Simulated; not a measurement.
Runs of the program on Mn3Si. The structure is cubic, space group Fm-3m (No. 225). Conventional cell: a = 5.722 Å, b = 5.722 Å, c = 5.722 Å, α = 90.00°, β = 90.00°, γ = 90.00°. Around Mn (site symmetry -43m) lie 4 Mn at 2.48 Å and 4 Si at 2.48 Å. Around Mn (site symmetry m-3m) lie 8 Mn at 2.48 Å. Si (site symmetry m-3m) is surrounded by 8 Mn at 2.48 Å.

| task | level | cell | cutoff (eV) | smearing | points for each segment of the path | gap on the mesh (eV) | pressure (GPa) | moment (μB) |
| --- | --- | --- | --- | --- | --- | --- | --- | --- |
| single point | PBE | as given | 420 | gaussian 0.013 eV | - | none | -8.0 | 1.01 |
| single point | PBE | as given | 420 | gaussian 0.012 eV | - | none | -8.0 | 1.01 |
| single point | PBE | as given | 420 | gaussian 0.017 eV | - | none | -8.0 | 1.01 |
| single point | PBE | as given | 420 | gaussian 0.016 eV | - | none | -8.0 | 1.01 |
| single point | PBE | as given | 420 | gaussian 0.018 eV | - | none | -8.0 | 1.01 |
| relaxation of cell and atoms | BLYP | relaxed | 420 | fermi-dirac 0.05 eV | - | none | 0.0 | 1.01 |
| band structure | r2SCAN | as given | 500 | fermi-dirac 0.05 eV | 14 | none | (a) | 3.44 |
| single point | PBE | as given | 420 | gaussian 0.015 eV | - | none | -8.0 | 1.01 |

Alike in all rows: potentials or basis built-in PAW; spin collinear, ferromagnetic start; k mesh 8 × 8 × 8.

Task: Estimate the missing entries.

Result: (a) -9.3.

Caveats: the starting moments weren't kept; the PAW data sets come from PBE, with cores solved anew for the run's functional, which leaves a small shift of forces and pressure (some runs); the plane-wave basis is chosen anew once the cell has moved, so the energies of steps on either side of that aren't comparable (some runs); the magnetic or orbital state may not be the lowest (some runs).

A gap of «none» marks a metal or a gap under the smearing width.

Wall time of the runs with 4 atoms in the input: BLYP cell relaxation, 7.7 s; PBE single point (6 runs), 8.3 to 9.7 s each; r2SCAN band structure, 46 s. They ran on 2 threads of AMD EPYC 9R45 (Zen 5). Launch command: `dft run input.yaml --threads 2 --pin off --max-ram 5632MiB --backend cpu --events-out ev --progress --plain --runs-dir out`. This isn't a like-for-like benchmark. The hosts were shared, and the program was a development build.
